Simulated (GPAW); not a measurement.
# Cr2C (P-3m1) in GPAW: equation of state

How stiff is Cr2C in PBEsol, and what volume does it want? The cell is scaled to several volumes.

Program: GPAW 26.7.0. These are calculated values, not measurements. Logs are shortened: lines on timing, memory, paths and dates and some standing lists are left out, and cuts for length are marked. The log counts tension as positive stress, the text compression.

### Step 1. Starting point

Symmetry: P-3m1, No. 164, trigonal system. The conventional cell has a = 2.816 Å, b = 2.816 Å, c = 4.231 Å, α = 90.00°, β = 90.00°, γ = 120.00°. Cr (site symmetry 3m) is surrounded by 3 C at 1.95 Å. Around C (site symmetry -3m) lie 6 Cr at 1.95 Å.

The cell comes from a database or a generator and needn't be the stable form of this composition.

### Step 2. Equation of state, PBEsol, collinear spin, ferromagnetic start

Input file run.py:

```python
from ase import Atoms
from ase.eos import EquationOfState
from ase.io import Trajectory
from ase.units import GPa
from ase.parallel import parprint
from gpaw import GPAW, PW, setup_paths

setup_paths.insert(0, '.')

atoms = Atoms(['Cr', 'Cr', 'C'],
              cell=[[2.815536182, 0.0, 0.0],
                    [-1.407768091, 2.4383258589, 0.0],
                    [0.0, 0.0, 4.23091597]],
              scaled_positions=[[0.3333333333, 0.6666666667, 0.7532927],
                                [0.6666666667, 0.3333333333, 0.2467073],
                                [0.0, 0.0, 0.5]],
              pbc=True)
atoms.set_initial_magnetic_moments([3.0, 3.0, 0.0])

traj = Trajectory('eos.traj', 'w')
volumes, energies = [], []
for x in [0.94, 0.96, 0.98, 1.0, 1.02, 1.04, 1.06]:
    a = atoms.copy()
    a.set_cell(atoms.cell * x**(1 / 3), scale_atoms=True)
    calc = GPAW(mode=PW(800),
                xc='PBEsol',
                kpts={'size': (11, 11, 6), 'gamma': True},
                occupations={'name': 'fermi-dirac', 'width': 0.05},
                nbands=20,
                convergence={'density': 1e-05, 'energy': 1e-05},
                maxiter=150,
                txt=f'eos-{x:.2f}.txt')
    a.calc = calc
    energies.append(a.get_potential_energy(force_consistent=True))
    volumes.append(a.get_volume())
    p = -a.get_stress()[:3].mean() / GPa
    calc.write(f'eos-{x:.2f}.gpw')
    traj.write(a)
    parprint(f'{x:.2f} {volumes[-1]:10.4f} A^3 {energies[-1]:14.6f} eV {p:9.3f} GPa', flush=True)

v0, e0, B = EquationOfState(volumes, energies, eos='birchmurnaghan').fit()
parprint(f'V0 = {v0:.4f} A^3, E0 = {e0:.6f} eV, B0 = {B / GPa:.2f} GPa')
```

Potentials or basis: PAW data sets generated in the run's folder for this functional, pw.

Command:

```sh
$ gpaw-setup -f PBEsol C Cr
$ OMP_NUM_THREADS=1 mpirun -n 4 gpaw python run.py
```

The log of the run:

```text
__  _  _
 | _ |_)|_||  |
 |__||  | ||/\| - 26.7.0

Input parameters:
  mode=PW(ecut=800.0),
  convergence={'density': 1e-05, 'energy': 1e-05},
  kpts=MonkhorstPack(size=(11, 11, 6), gamma=True),
  maxiter=150,
  nbands=20,
  occupations=Occupations(name='fermi-dirac', width=0.05),
  xc=XC(name='PBEsol')

Diagonalizing LCAO Hamiltonian
Converting LCAO to pw mode

        Cr

       C
           Cr

Atoms  # Å, Bohr magnetons
|   | symbol |         x |        y |        z |    initial magnetic moments |
|---|--------|-----------|----------|----------|-----------------------------|
| 0 |     Cr | -0.000000 | 1.592367 | 3.122057 | ( 0.0000,  0.0000,  3.0000) |
| 1 |     Cr |  1.379030 | 0.796183 | 1.022490 | ( 0.0000,  0.0000,  3.0000) |
| 2 |      C |  0.000000 | 0.000000 | 2.072273 | ( 0.0000,  0.0000,  0.0000) |

Unit cell  # Å
| periodic |         x |        y |        z |  lengths |     angles |
|----------|-----------|----------|----------|----------|------------|
|      yes |  2.758060 | 0.000000 | 0.000000 | 2.758060 |  90.000000 |
|      yes | -1.379030 | 2.388550 | 0.000000 | 2.758060 |  90.000000 |
|      yes |  0.000000 | 0.000000 | 4.144547 | 4.144547 | 120.000000 |

Number of symmetries: 12
Symmetry operations  # r_c * U_cc + t_c -> r_c
|    | kind |            matrix            |
|----|------|------------------------------|
|  0 |  σ   |  1, 1, 0,  0,-1, 0,  0, 0, 1 |
|  1 |  S6  |  1, 1, 0, -1, 0, 0,  0, 0,-1 |
|  2 |  E   |  1, 0, 0,  0, 1, 0,  0, 0, 1 |
|  3 |  C2  |  1, 0, 0, -1,-1, 0,  0, 0,-1 |
|  4 |  C2  |  0, 1, 0,  1, 0, 0,  0, 0,-1 |
|  5 |  C3  |  0, 1, 0, -1,-1, 0,  0, 0, 1 |
|  6 |  S6  |  0,-1, 0,  1, 1, 0,  0, 0,-1 |
|  7 |  σ   |  0,-1, 0, -1, 0, 0,  0, 0, 1 |
|  8 |  σ   | -1, 0, 0,  1, 1, 0,  0, 0, 1 |
|  9 |  i   | -1, 0, 0,  0,-1, 0,  0, 0,-1 |
| 10 |  C3  | -1,-1, 0,  1, 0, 0,  0, 0, 1 |
| 11 |  C2  | -1,-1, 0,  0, 1, 0,  0, 0,-1 |

BZ-sampling:
  Number of BZ points: 726
  Number of IBZ points: 84

  Monkhorst-Pack size: [11, 11, 6]
  Monkhorst-Pack shift: [0.0, 0.0, 0.08333333333333333]

K-points  # in reciprocal-cell coordinates
|     |                                coordinates |     weight |
|-----|--------------------------------------------|------------|
|   0 | (  0.00000000,   0.00000000,   0.00000000) | 0.00137741 |
|   1 | (  0.00000000,   0.00000000,   0.16666667) | 0.00275482 |
|   2 | (  0.00000000,   0.00000000,   0.33333333) | 0.00275482 |
|   3 | (  0.00000000,   0.00000000,   0.50000000) | 0.00137741 |
|   4 | (  0.09090909,   0.00000000,  -0.33333333) | 0.00826446 |
|   5 | (  0.09090909,   0.00000000,  -0.16666667) | 0.00826446 |
|   6 | (  0.09090909,   0.00000000,   0.00000000) | 0.00826446 |
|   7 | (  0.09090909,   0.00000000,   0.16666667) | 0.00826446 |
|   8 | (  0.09090909,   0.00000000,   0.33333333) | 0.00826446 |
|   9 | (  0.09090909,   0.00000000,   0.50000000) | 0.00826446 |
| ... |                                            |            |
|  83 | (  0.45454545,   0.45454545,   0.50000000) | 0.00826446 |

Plane wave coefficients: 1429
Cutoff: 800.0 eV

Spin-components: 2 (collinear spins)
Bands:           20
Projectors:      17
Spin-degeneracy: 1
Datatype:        complex128

Parallelization:
  kpt:    4
  domain: 1
  band:   1

Density:
  Valence electrons: 16.0
  Components: 2
  Grid points: [18 18 28]
  Charge: 0.0  # |e|

Potential:
  Grid points: [18 18 28]

species:
  Cr:
    name:    Chromium
    Z:       24.0
    valence: 6
    core:    18
    charge:  0.0  # [|e|]
    compensation charges:
      type: gauss
      rc: 0.35  # [Å]
      lmax: 2
    cutoffs:
      filter: 2.14  # [Å]
      core: 3.04  # [Å]
    projectors
    | kind |    occ | energy [eV] | rcut [Å] |
    |------|--------|-------------|----------|
    |   4s |  1.000 |      -4.015 |    1.164 |
    |   4p |  0.000 |      -0.955 |    1.217 |
    |   3d |  5.000 |      -2.928 |    1.111 |
    |    s |        |      23.196 |    1.164 |
    |    p |        |      26.257 |    1.217 |
    |    d |        |      24.283 |    1.111 |

    Using partial waves for Cr as LCAO basis

  C:
    name:    Carbon
    Z:       6.0
    valence: 4
    core:    2
    charge:  0.0  # [|e|]
    compensation charges:
      type: gauss
      rc: 0.20  # [Å]
      lmax: 2
    cutoffs:
      filter: 1.14  # [Å]
      core: 1.14  # [Å]
    projectors
    | kind |    occ | energy [eV] | rcut [Å] |
    |------|--------|-------------|----------|
    |   2s |  2.000 |     -13.648 |    0.635 |
    |   2p |  2.000 |      -5.232 |    0.635 |
    |    s |        |      13.563 |    0.635 |
    |    p |        |      21.979 |    0.635 |
    |    d |        |       0.000 |    0.635 |

    Using partial waves for C as LCAO basis

Reference energy: -58129.210187  # eV

eigensolver:
  PPCG
  Converge bands: occupied
  niter=2

density mixing:
  MSR1-Mixer
  Pratt-step length: 0.05
  Maximum mixing coefficient: 0.75
  Old densities: 10
  SVD Regularization: 0.005
  Good broyden scale: 1.0
  Trust region scale: 1.0
  Backstep threshold: 4.0
  History deletion threshold: 6.0
  Fourier metric: weight=20.0, sigma=0.015

occupation numbers:
  Fermi-Dirac:
    width: 0.0500  # eV

poisson solver:
  ecut: 6400.0  # eV

xc functional:
  name: PBEsol with 2 nearest neighbor stencil

convergence criteria:
- Maximum integral of absolute [dens]ity change: 1e-05 electrons / valence electron
- Maximum [total energy] change in last 3 cyles: 1e-05 eV / valence electron
- Maximum integral of absolute [eigenst]ate change: 4e-08 eV^2 / valence electron
maximum number of iterations: 150

SCF iterations
|iter     | |      energy | eigst |  dens |  magmom |
|---------|-|-------------|-------|-------|---------|
|iter:   1| |  -29.712616 | +0.33 |       |  +5.9865|
|iter:   2| |  -29.255472 | -1.36 | -0.41 |  +5.7944|
|iter:   3| |  -29.213633 | -0.81 | -0.46 |  +3.7936|
|iter:   4| |  -29.589427 | -1.36 | -0.77 |  +2.5280|
|iter:   5| |  -29.834620 | -1.74 | -0.95 |  +0.6681|
|iter:   6| |  -29.871777 | -2.22 | -1.41 |  -0.1702|
|iter:   7| |  -29.884331 | -2.79 | -1.55 |  -0.1279|
|iter:   8| |  -29.887295 | -3.60 | -1.97 |  -0.0103|
|iter:   9| |  -29.887345 | -4.65 | -2.66 |  -0.0086|
|iter:  10| |  -29.887353c| -5.89 | -3.23 |  +0.0012|
|iter:  11| |  -29.887354c| -6.69 | -3.82 |  -0.0003|
|iter:  12| |  -29.887354c| -7.51c| -4.31 |  +0.0002|
|iter:  13| |  -29.887354c| -7.94c| -4.94 |  +0.0000|
|iter:  14| |  -29.887354c| -8.63c| -5.64c|  +0.0000|

Converged in 14 steps
Energy contributions relative to reference atoms: (reference = -58129.210187)

Energy contributions:
  Kinetic:          -9.988202
  Coulomb:           0.467116
  Zero:              0.619757
  External:          0.000000
  Xc:              -20.978341
  Entropy:          -0.015368
  Spinorbit:         0.000000
  ----------------------------
  Free energy:     -29.895038
  Extrapolated:    -29.887354

dipole moment: (-2.738663, -4.743503, 0.000046)  # |e|*Ang

Total magnetic moment: (0.000000, 0.000000, 0.000004)

Local magnetic moments
|        x |        y |         z |
|----------|----------|-----------|
| 0.000000 | 0.000000 |  0.000003 |  # Cr   0
| 0.000000 | 0.000000 |  0.000003 |  # Cr   1
| 0.000000 | 0.000000 | -0.000002 |  # C    2

Fermi level: 12.185
Eigenvalues  # (at kpt = [0.000, 0.000, 0.000])
| band index |      eig [eV] | occ [0-1] |      eig [eV] | occ [0-1] |
|------------|---------------|-----------|---------------|-----------|
|          0 |        -1.820 |     1.000 |        -1.820 |     1.000 |
|        ... |               |           |               |           |
|          2 |         8.028 |     1.000 |         8.028 |     1.000 |
|          3 |         8.028 |     1.000 |         8.028 |     1.000 |
|          4 |         9.864 |     1.000 |         9.864 |     1.000 |
|          5 |        11.242 |     1.000 |        11.242 |     1.000 |
|          6 |        11.242 |     1.000 |        11.242 |     1.000 |
|          7 |        11.292 |     1.000 |        11.292 |     1.000 |
[... 8 lines left out ...]
|         16 |        23.297 |     0.000 |        23.297 |     0.000 |
|         17 |        23.297 |     0.000 |        23.297 |     0.000 |
|        ... |               |           |               |           |
|         19 |        23.409 |     0.000 |        23.408 |     0.000 |

No gap
No difference between direct/indirect transitions

Stress tensor  # eV/Ang^3
|         x |         y |         z |
|-----------|-----------|-----------|
| -0.127405 |  0.000000 |  0.000000 |
|  0.000000 | -0.127405 | -0.000000 |
|  0.000000 | -0.000000 | -0.125030 |

# Writing to eos-0.94.gpw (mode='')
```

It took 2.8 min on 4 MPI ranks of Arm Neoverse V2, shared host; peak memory 0.37 GiB.

Results:

```yaml
Equilibrium_volume: 9.66 Å³/atom
Bulk_modulus_at_fixed_shape_and_positions: 311 GPa
Pressure_derivative_of_the_bulk_modulus: 4.3
```

Energy against volume, from the lowest point:
```tsv
volume (Å³/atom)	energy (meV/atom)
9.101	34.37
9.295	14.02
9.488	2.87
9.682	0.00
9.876	4.59
10.069	15.84
10.263	33.14
```

Caveat: the cell was scaled at fixed shape and fractional positions, which overstates the stiffness of a crystal with free parameters, most of all of layers and chains.
